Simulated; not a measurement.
# NaBi: properties at the relaxed cell

An exercise on one series of results from a longer session: the logs are not shown, and one member is left open.

Program: an electronic-structure code. Level of theory: DFT PBE, scalar-relativistic, plane waves, PAW. These are calculated values, not measurements.

## Starting point

The structure is tetragonal, space group P4/mmm (No. 123). The conventional cell has a = 3.424 Å, b = 3.424 Å, c = 4.955 Å, α = 90.00°, β = 90.00°, γ = 90.00°. Around Na (site symmetry 4/mmm) lie 4 Na at 3.42 Å and 8 Bi at 3.46 Å. Around Bi (site symmetry 4/mmm) lie 4 Bi at 3.42 Å and 8 Na at 3.46 Å.

As a file:

```cif
data_structure
_symmetry_space_group_name_H-M 'P 1'
_symmetry_Int_Tables_number 1
_cell_length_a 3.4238
_cell_length_b 3.4238
_cell_length_c 4.9547
_cell_angle_alpha 90.000
_cell_angle_beta 90.000
_cell_angle_gamma 90.000
_cell_volume 58.08
loop_
_atom_site_label
_atom_site_type_symbol
_atom_site_fract_x
_atom_site_fract_y
_atom_site_fract_z
_atom_site_occupancy
Na1 Na 0.50000 0.50000 0.50000 1
Bi1 Bi 0.00000 0.00000 0.00000 1
```

It goes back to an entry of the Materials Project, which need not be the stable form.

It is the result of an earlier relaxation at this level (volume 29.04 Å³/atom; gap on the mesh: none (metal)).

Set-up of the first run:

input.yaml reads:

```yaml
crystal:
  lattice:
    - [3.4237626119, 0.0, 0.0]
    - [0.0, 3.4237626119, 0.0]
    - [0.0, 0.0, 4.9547018193]
  atoms:
    - { symbol: Na, position: [0.5, 0.5, 0.5] }
    - { symbol: Bi, position: [0.0, 0.0, 0.0] }
basis:
  ecutwfc: 420
kpoints:
  mp_grid: { grid: [12, 12, 10] }
hamiltonian:
  xc: pbesol
scf:
  occupations: { method: gaussian, width: 0.1 }
output:
  forces: true
  stress: true
  eigenvalues: true
relax:
  adjacent_minimum: "off"
  f_tol: 0.005
  max_steps: 50
  cell: { stress_tol: 0.05 }
```

Started as:

```sh
$ dft run input.yaml --threads 1 --pin off --max-ram 2560MiB --backend cpu --events-out ev --progress --plain --runs-dir out
```

Among the steps run: Relaxing with PBEsol; Relaxing with LDA; Relaxing with PBE+D3(BJ).

One table of the session follows, with a row left open; its other results are not shown here.

It belongs to the step «Relaxed cells side by side». 

| functional | a (Å) | b (Å) | c (Å) | volume (Å³/atom) |
| --- | --- | --- | --- | --- |
| PBE | 3.424 | 3.424 | 4.955 | 29.04 |
| PBEsol | 3.363 | 3.363 | 4.904 | 27.73 |
| LDA | 3.326 | 3.326 | 4.797 | 26.54 |
| PBE+D3(BJ) | ? | ? | ? | ? |

**Question.** Estimate the row for PBE+D3(BJ).

The run gave: a (Å): 3.362; b (Å): 3.362; c (Å): 4.815; volume (Å³/atom): 27.20. In the column «a (Å)» it lies between LDA (3.326) and PBEsol (3.363).

Wall times with 2 atoms in the input, where recorded: PBEsol cell relaxation, 22 s; LDA cell relaxation, 28 s; PBE+D3(BJ) cell relaxation, 28 s; PBE single point with spin-orbit coupling, 58 s; PBE cell relaxation, 89 s. They ran on one thread of Arm Neoverse N1 or Intel Xeon Platinum 8488C (Sapphire Rapids). The times give a sense of scale, and aren't a controlled comparison. The hosts were shared, and the program was a development build.
